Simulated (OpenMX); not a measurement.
# HfC (Fm-3m) in OpenMX: density of states with PBE+U

Aim: the density of states of HfC with PBE+U.

Everything below comes from runs of OpenMX 3.8.5. Logs are shortened: lines on timing, memory, paths and dates and some standing lists are left out, and cuts for length are marked.

## (1) The undisturbed crystal

It takes space group Fm-3m (No. 225, cubic). Conventional cell: a = 4.650 Å, b = 4.650 Å, c = 4.650 Å, α = 90.00°, β = 90.00°, γ = 90.00°. Hf (site symmetry m-3m) has 6 C at 2.33 Å as nearest neighbours. Around C (site symmetry m-3m) lie 6 Hf at 2.33 Å.

## (2) Density of states, PBE+U, non-collinear spin, ferromagnetic start, spin-orbit coupling (volume scaled by 0.8)

HfC.dat reads:

```
System.CurrrentDirectory             ./
System.Name                          HfC
DATA.PATH                            ./DFT_DATA13
level.of.stdout                      1
level.of.fileout                     0
Species.Number                       2
<Definition.of.Atomic.Species
  Hf  Hf7.0-s3p2d2f1         Hf_PBE13
  C   C6.0-s2p2d1            C_PBE13
Definition.of.Atomic.Species>

<Hubbard.U.values
  Hf  1s 0.0 2s 0.0 3s 0.0 1p 0.0 2p 0.0 1d 7.0 2d 0.0 1f 0.0
  C   1s 0.0 2s 0.0 1p 0.0 2p 0.0 1d 0.0
Hubbard.U.values>

Atoms.Number                         2
Atoms.SpeciesAndCoordinates.Unit     FRAC
<Atoms.SpeciesAndCoordinates
    1  Hf    0.5000000000    0.5000000000    0.5000000000   6.250  5.750     0.00    0.00    0.00    0.00  0  off
    2  C     0.0000000000    0.0000000000    0.0000000000   2.000  2.000     0.00    0.00    0.00    0.00  0  off
Atoms.SpeciesAndCoordinates>

Atoms.UnitVectors.Unit               Ang
<Atoms.UnitVectors
     0.0000000000    2.1583388076    2.1583388076
     2.1583388076    0.0000000000    2.1583388076
     2.1583388076    2.1583388076    0.0000000000
Atoms.UnitVectors>

scf.XcType                           GGA-PBE
scf.SpinPolarization                 nc
scf.SpinOrbit.Coupling               on
scf.Hubbard.U                        on
scf.Hubbard.Occupation               onsite
scf.ElectronicTemperature            580.226
scf.energycutoff                     400.0
scf.maxIter                          120
scf.EigenvalueSolver                 band
scf.Kgrid                            9 9 9
scf.Mixing.Type                      rmm-diis
scf.Init.Mixing.Weight               0.05
scf.Min.Mixing.Weight                0.001
scf.Max.Mixing.Weight                0.3
scf.Mixing.History                   8
scf.Mixing.StartPulay                20
scf.criterion                        1.0e-7
MD.Type                              nomd
Dos.fileout                          on
Dos.Erange                           -20.0 10.0
Dos.Kgrid                            12 12 12
```

dos.in reads:

```
1
1
```

pdos.in reads:

```
1
2
1 2
```

Potentials or basis: OpenMX 2013 PBE set, Hf7.0-s3p2d2f1, C6.0-s2p2d1, grid cutoff 400 Ry.

The run is started by

```console
openmx HfC.dat -nt 1 > HfC.std
DosMain HfC.Dos.val HfC.Dos.vec < dos.in
DosMain HfC.Dos.val HfC.Dos.vec < pdos.in
```

HfC.out:

```text
Required cutoff energy (Ryd) for 3D-grids = 400.0000
      Used cutoff energy (Ryd) for 3D-grids = 400.4669, 400.4669, 400.4669
  Num. of grids of a-, b-, and c-axes = 30, 30, 30

  Num.Grid1.    30
  Num.Grid2.    30
  Num.Grid3.    30

  Cell_Volume =    135.701722912502 (Bohr^3)
  GridVol     =      0.005025989738 (Bohr^3)
  Cell vectors (bohr) of the grid cell (gtv)
    gtv_a =  0.000000000000,  0.135955631229,  0.135955631229
    gtv_b =  0.135955631229,  0.000000000000,  0.135955631229
    gtv_c =  0.135955631229,  0.135955631229,  0.000000000000
    |gtv_a| =  0.192270297566
    |gtv_b| =  0.192270297566
    |gtv_c| =  0.192270297566

***********************************************************

***********************************************************
                  SCF history at MD= 1
***********************************************************

   SCF=   1  NormRD=  1.000000000000  Uele= -16.087317863620
   SCF=   2  NormRD=  0.554580572210  Uele= -16.082897867880
   SCF=   3  NormRD=  0.435956345194  Uele= -16.082299231267
   SCF=   4  NormRD=  0.265391729138  Uele= -16.100880749431
   SCF=   5  NormRD=  0.222565734723  Uele= -16.123620806718
   SCF=   6  NormRD=  0.169781966480  Uele= -16.141661586351
   SCF=   7  NormRD=  0.122914909078  Uele= -16.154994841531
   SCF=   8  NormRD=  0.088344087897  Uele= -16.164639627566
   SCF=   9  NormRD=  0.063528004611  Uele= -16.171558768302
   SCF=  10  NormRD=  0.045740542608  Uele= -16.176506543423
[... 6 lines left out ...]
   SCF=  17  NormRD=  0.013702178458  Uele= -16.188777899916
   SCF=  18  NormRD=  0.009925381648  Uele= -16.188845552522
   SCF=  19  NormRD=  0.007192366167  Uele= -16.188898242970
   SCF=  20  NormRD=  0.005213929542  Uele= -16.188938698095
   SCF=  21  NormRD=  0.003781271068  Uele= -16.188969428182
   SCF=  22  NormRD=  0.000052440514  Uele= -16.189061002787
   SCF=  23  NormRD=  0.000013501021  Uele= -16.189057859944
   SCF=  24  NormRD=  0.000001803301  Uele= -16.189059499353
   SCF=  25  NormRD=  0.000000169325  Uele= -16.189059007924
   SCF=  26  NormRD=  0.000000230128  Uele= -16.189059022679

***********************************************************
        Total energy (Hartree) at MD = 1
***********************************************************

  Uele.        -16.189059022679

  Ukin.         19.764839243561
  UH0.       -1044.999131258598
  UH1.           0.017994682589
  Una.         -21.977182024987
  Unl.          -2.229615684258
  Uxc0.         -6.969965407785
  Uxc1.         -6.969965312648
  Ucore.      1003.612867582289
  Uhub.          0.050695271416
  Ucs.           0.000000000000
  Uzs.           0.000000000000
  Uzo.           0.000000000000
  Uef.           0.000000000000
  UvdW           0.000000000000
  Utot.        -59.699462908422

  Note:
[... 19 lines left out ...]
  (see also PRB 72, 045121(2005) for the energy contributions)

  Chemical potential (Hartree)      -0.223040976700

***********************************************************
           Eigenvalues (Hartree) of SCF KS-eq.
***********************************************************

   Chemical Potential (Hatree) =  -0.22304097669984
   Number of States            =  15.99999999999998
   Eigenvalues

   kloop=0
   k1=  -0.44444 k2=  -0.44445 k3=  -0.44444

    1   -2.46064737418334
    2   -2.46064737412829
    3   -1.51532509647859
    4   -1.51532509644014
    5   -1.26805651172989
[... 223 lines left out ...]
  dxz         0    0.000000000          156.9860   72.5469
  dyz         0    0.000000000          154.6576  115.9976
   sum over m      0.000000000          142.6791   95.5132
  d3z^2-r^2   1    0.000000000           90.0000  113.2001
  dx^2-y^2    1    0.000000000           20.7610   66.7696
  dxy         1    0.000000000           15.6318   71.6836
  dxz         1    0.000000000          123.3361   83.4227
  dyz         1    0.000000000          152.1230   96.0244
   sum over m      0.000000000           64.3296   86.6661
  f5z^2-3r^2  0    0.000000000           90.0000  -80.3922
  f5xz^2-xr^2 0    0.000000000           98.2698  264.3047
  f5yz^2-yr^2 0    0.000000000          155.0889  -29.0267
  fzx^2-zy^2  0    0.000000000           69.9824  258.2919
  fxyz        0    0.000000000           18.0044  104.3629
  fx^3-3*xy^2 0    0.000000000          170.4957  -36.5221
  f3yx^2-y^3  0    0.000000000          165.6593  136.9259
   sum over m      0.000000000          117.6763  265.8356

    2    C         Orbital Moment(muB)    Angles (Deg)
            multiple
  s           0    0.000000000           90.0000    0.0000
   sum over m      0.000000000           90.0000    0.0000
  s           1    0.000000000           90.0000    0.0000
   sum over m      0.000000000           90.0000    0.0000
  px          0    0.000000000            7.2168   90.0000
  py          0    0.000000000           10.9468  180.0000
  pz          0    0.000000000           90.0000  146.7876
   sum over m      0.000000000           13.0170  146.7876
  px          1    0.000000000          119.4725   90.0000
  py          1    0.000000000          158.0943   -0.0000
  pz          1    0.000000000           90.0000   77.1970
   sum over m      0.000000000          118.8586   77.1970
  d3z^2-r^2   0    0.000000000           90.0000  -84.5028
  dx^2-y^2    0    0.000000000          151.6911   -4.4706
  dxy         0    0.000000000          150.5354   48.6358
  dxz         0    0.000000000           64.3647  -85.1461
  dyz         0    0.000000000           26.2877   23.9165
   sum over m      0.000000000           75.0652  -71.4964

***********************************************************
       Occupation Number in LDA+U and Constraint DFT

    Eigenvalues and eigenvectors for a matrix consisting
           of occupation numbers on each site
***********************************************************

   1   Hf
    Sum of occupancy numbers = 10.972237158199

                         1                                       2
                         0.00263                                 0.00263

                          Re(U)     Im(U)     Re(D)     Im(D)     Re(U)     Im(U)     Re(D)     Im(D)
[... 331 lines left out ...]
          0 dx^2-y^2     -0.00000  -0.00000   0.00000   0.00000  -0.00000   0.00000  -0.00000   0.00000
          0 dxy          -0.00000   0.00000  -0.00000  -0.00000   0.00000  -0.00000  -0.00000  -0.00000
          0 dxz           0.00000  -0.00000   0.00000   0.00000  -0.00000   0.00000   0.00000   0.00000
          0 dyz           0.00000  -0.00000  -0.00000   0.00000   0.00000   0.00000   0.00000   0.00000
          1 d3z^2-r^2    -0.00000   0.00000  -0.00000  -0.00000   0.00000  -0.00000  -0.00000  -0.00000
          1 dx^2-y^2      0.00000   0.00000  -0.00000  -0.00000   0.00000  -0.00000   0.00000  -0.00000
          1 dxy          -0.00000   0.00000  -0.00000  -0.00000   0.00000  -0.00000  -0.00000  -0.00000
          1 dxz           0.00000   0.00000   0.00000   0.00000  -0.00000   0.00000   0.00000  -0.00000
          1 dyz           0.00000   0.00000  -0.00000   0.00000   0.00000   0.00000   0.00000  -0.00000
          0 f5z^2-3r^2   -0.08546  -0.38411   0.28604   0.27832   0.28254  -0.28187   0.08065  -0.38515
          0 f5xz^2-xr^2  -0.09598  -0.15284   0.24447  -0.16284   0.24648   0.15977   0.09406  -0.15403
          0 f5yz^2-yr^2   0.04567  -0.10840  -0.10895   0.30520  -0.11275  -0.30381  -0.04702  -0.10783
          0 fzx^2-zy^2   -0.03959   0.00402   0.00004  -0.00664   0.00012   0.00664   0.03963   0.00353
          0 fxyz          0.00000  -0.00000  -0.00000  -0.00000  -0.00000   0.00000  -0.00000  -0.00000
          0 fx^3-3*xy^2   0.09370   0.17374  -0.35660   0.17575  -0.35877  -0.17128  -0.09152   0.17490
[... 282 lines ...]
          0 f5z^2-3r^2   -0.00000  -0.00000  -0.00000   0.00000  -0.00000  -0.00000   0.00000  -0.00000
          0 f5xz^2-xr^2  -0.00000   0.00000   0.00000   0.00000   0.00000  -0.00000   0.00000   0.00000
          0 f5yz^2-yr^2  -0.00000   0.00000   0.00000   0.00000  -0.00000  -0.00000   0.00000   0.00000
          0 fzx^2-zy^2   -0.00000  -0.00000   0.00000  -0.00000   0.00000  -0.00000   0.00000  -0.00000
          0 fxyz         -0.00000  -0.00000  -0.00000  -0.00000  -0.00000   0.00000  -0.00000  -0.00000
          0 fx^3-3*xy^2   0.00000  -0.00000  -0.00000  -0.00000  -0.00000   0.00000  -0.00000  -0.00000
          0 f3yx^2-y^3    0.00000   0.00000  -0.00000   0.00000  -0.00000  -0.00000  -0.00000   0.00000
[... 178 lines left out ...]
          0 dxz          -0.00000   0.00000  -0.00000   0.00000  -0.00000  -0.00000   0.00000   0.00000
          0 dyz          -0.00000  -0.00000  -0.00000  -0.00000  -0.00000   0.00000   0.00000  -0.00000
          1 d3z^2-r^2    -0.00000  -0.00000  -0.00000   0.00000  -0.00000  -0.00000   0.00000  -0.00000
          1 dx^2-y^2      0.00000   0.00000  -0.00000   0.00000  -0.00000  -0.00000  -0.00000   0.00000
          1 dxy           0.00000  -0.00000  -0.00000  -0.00000   0.00000   0.00000  -0.00000  -0.00000
          1 dxz          -0.00000   0.00000  -0.00000   0.00000  -0.00000  -0.00000   0.00000   0.00000
          1 dyz          -0.00000  -0.00000  -0.00000  -0.00000  -0.00000   0.00000   0.00000  -0.00000
          0 f5z^2-3r^2    0.00033   0.00463  -0.00546  -0.00083   0.00468  -0.00293  -0.00154  -0.00438
          0 f5xz^2-xr^2   0.00269   0.00040   0.00347  -0.00028  -0.00329   0.00112   0.00231  -0.00144
          0 f5yz^2-yr^2  -0.00013   0.00050   0.00283   0.00335  -0.00127   0.00420  -0.00032  -0.00041
          0 fzx^2-zy^2    0.00020  -0.00007  -0.00003  -0.00009  -0.00001  -0.00010   0.00021  -0.00002
          0 fxyz         -0.00007   0.00005  -0.00027  -0.00010   0.00021  -0.00020  -0.00008  -0.00002
          0 fx^3-3*xy^2  -0.00361  -0.00068  -0.00436   0.00006   0.00402  -0.00167  -0.00304   0.00206
          0 f3yx^2-y^3   -0.00009   0.00098   0.00375   0.00418  -0.00178   0.00532  -0.00047  -0.00086

   2    C
    Sum of occupancy numbers =  3.281086231085

                         1                                       2
                         0.00071                                 0.00071

                          Re(U)     Im(U)     Re(D)     Im(D)     Re(U)     Im(U)     Re(D)     Im(D)
[... 229 lines left out ...]
   2   C  0 s            -0.00000   0.00000   0.00000  -0.00000   0.00000   0.00000   0.00000  -0.00000
          1 s            -0.00000   0.00000   0.00000  -0.00000   0.00000   0.00000   0.00000  -0.00000
          0 px            0.12474   0.11501  -0.22906   0.50160   0.55096   0.02278  -0.04610  -0.16329
          0 py           -0.11617   0.12261   0.50263   0.22737  -0.02475   0.55111  -0.16191   0.04809
          0 pz           -0.22824   0.50132  -0.12458  -0.11801  -0.04884  -0.16451  -0.55033  -0.02338
          1 px            0.00471   0.00431  -0.00865   0.01890   0.02076   0.00084  -0.00171  -0.00615
          1 py           -0.00437   0.00460   0.01895   0.00855  -0.00095   0.02077  -0.00608   0.00182
          1 pz           -0.00860   0.01888  -0.00471  -0.00448  -0.00186  -0.00622  -0.02073  -0.00088
          0 d3z^2-r^2     0.00000   0.00000   0.00000  -0.00000   0.00000   0.00000   0.00000   0.00000
          0 dx^2-y^2      0.00000   0.00000   0.00000  -0.00000   0.00000   0.00000   0.00000   0.00000
          0 dxy           0.00000  -0.00000   0.00000   0.00000   0.00000  -0.00000  -0.00000   0.00000
          0 dxz          -0.00000   0.00000  -0.00000  -0.00000  -0.00000   0.00000   0.00000  -0.00000
          0 dyz           0.00000   0.00000  -0.00000   0.00000  -0.00000   0.00000  -0.00000   0.00000

***********************************************************
       xyz-coordinates (Ang) and forces (Hartree/Bohr)
***********************************************************

<coordinates.forces
  2
    1    Hf     2.15834   2.15834   2.15834   0.000000000546  0.000000000001  0.000000000000
    2     C     0.00000   0.00000   0.00000  -0.000000000582 -0.000000000001 -0.000000000001
coordinates.forces>

***********************************************************
       Fractional coordinates of the final structure
***********************************************************

     1     Hf     0.50000000000000   0.50000000000000   0.50000000000000
     2      C     0.00000000000000   0.00000000000000   0.00000000000000
```

It took 8.7 min on 1 thread of Arm Neoverse V2, shared host; peak memory 0.93 GiB.

Results:

```yaml
Free_energy: -1624.5064 eV
Band_gap_on_the_k_mesh: none (metal or under the smearing width)
Net_moment: 0.00 μB per cell
Mulliken_charges: Hf +0.01; C -0.01 e
```

States per cell in windows of 0.5 eV (zero at the Fermi level; states under -8 eV left out):
| from (eV) | total | C2_p | Hf1_d | Hf1_p | Hf1_f | Hf1_s | C2_d |
| --- | --- | --- | --- | --- | --- | --- | --- |
| -8.0 | 0.00 | 0.00 | 0.00 | 0.00 | 0.00 | 0.00 | 0.00 |
| -7.5 | 0.00 | 0.00 | 0.00 | 0.00 | 0.00 | 0.00 | 0.00 |
| -7.0 | 0.05 | 0.02 | 0.00 | 0.00 | 0.00 | 0.01 | 0.00 |
| -6.5 | 0.12 | 0.06 | 0.01 | 0.01 | 0.01 | 0.03 | 0.00 |
| -6.0 | 0.29 | 0.13 | 0.03 | 0.03 | 0.03 | 0.06 | 0.00 |
| -5.5 | 0.34 | 0.15 | 0.04 | 0.04 | 0.03 | 0.06 | 0.00 |
| -5.0 | 0.35 | 0.15 | 0.05 | 0.05 | 0.04 | 0.06 | 0.00 |
| -4.5 | 0.37 | 0.15 | 0.06 | 0.07 | 0.04 | 0.05 | 0.00 |
| -4.0 | 0.23 | 0.09 | 0.04 | 0.05 | 0.02 | 0.02 | 0.00 |
| -3.5 | 0.76 | 0.38 | 0.22 | 0.12 | 0.02 | 0.01 | 0.00 |
| -3.0 | 1.49 | 0.74 | 0.37 | 0.30 | 0.06 | 0.01 | 0.01 |
| -2.5 | 0.93 | 0.45 | 0.26 | 0.13 | 0.06 | 0.00 | 0.01 |
| -2.0 | 0.47 | 0.23 | 0.13 | 0.05 | 0.05 | 0.00 | 0.01 |
| -1.5 | 0.32 | 0.18 | 0.08 | 0.03 | 0.04 | 0.00 | 0.00 |
| -1.0 | 0.19 | 0.11 | 0.04 | 0.01 | 0.02 | 0.00 | 0.00 |
| -0.5 | 0.06 | 0.04 | 0.01 | 0.00 | 0.01 | 0.00 | 0.00 |
| 0.0 | 0.05 | 0.03 | 0.01 | 0.00 | 0.01 | 0.00 | 0.00 |
| 0.5 | 0.13 | 0.06 | 0.04 | 0.00 | 0.03 | 0.00 | 0.00 |
| 1.0 | 0.14 | 0.05 | 0.05 | 0.00 | 0.03 | 0.00 | 0.01 |
| 1.5 | 0.17 | 0.05 | 0.08 | 0.00 | 0.03 | 0.00 | 0.01 |
| 2.0 | 0.22 | 0.05 | 0.11 | 0.00 | 0.04 | 0.00 | 0.01 |
| 2.5 | 0.21 | 0.05 | 0.11 | 0.00 | 0.04 | 0.00 | 0.01 |
| 3.0 | 0.22 | 0.05 | 0.11 | 0.01 | 0.04 | 0.00 | 0.01 |
| 3.5 | 0.28 | 0.06 | 0.14 | 0.01 | 0.05 | 0.00 | 0.01 |
| 4.0 | 0.28 | 0.05 | 0.14 | 0.02 | 0.05 | 0.00 | 0.01 |
| 4.5 | 0.28 | 0.05 | 0.14 | 0.02 | 0.05 | 0.00 | 0.01 |
| 5.0 | 0.28 | 0.04 | 0.15 | 0.03 | 0.04 | 0.00 | 0.02 |
| 5.5 | 0.24 | 0.03 | 0.13 | 0.03 | 0.03 | 0.00 | 0.02 |
| 6.0 | 0.23 | 0.03 | 0.14 | 0.02 | 0.03 | 0.00 | 0.02 |
| 6.5 | 0.35 | 0.04 | 0.22 | 0.02 | 0.04 | 0.01 | 0.02 |
| 7.0 | 0.35 | 0.04 | 0.22 | 0.02 | 0.03 | 0.01 | 0.02 |
| 7.5 | 0.37 | 0.04 | 0.24 | 0.02 | 0.03 | 0.01 | 0.02 |

Caveat: Mulliken charges move with the basis; U acts on the first radial function of the shell alone, so its value doesn't carry over to other programs; total energies with and without spin-orbit coupling shouldn't be compared in this program; the basis of atomic orbitals isn't converged, which shifts pressures, moduli and gaps; the U is typed as a test and isn't derived for this compound. The state reached can hang on the start; a lower one may exist.
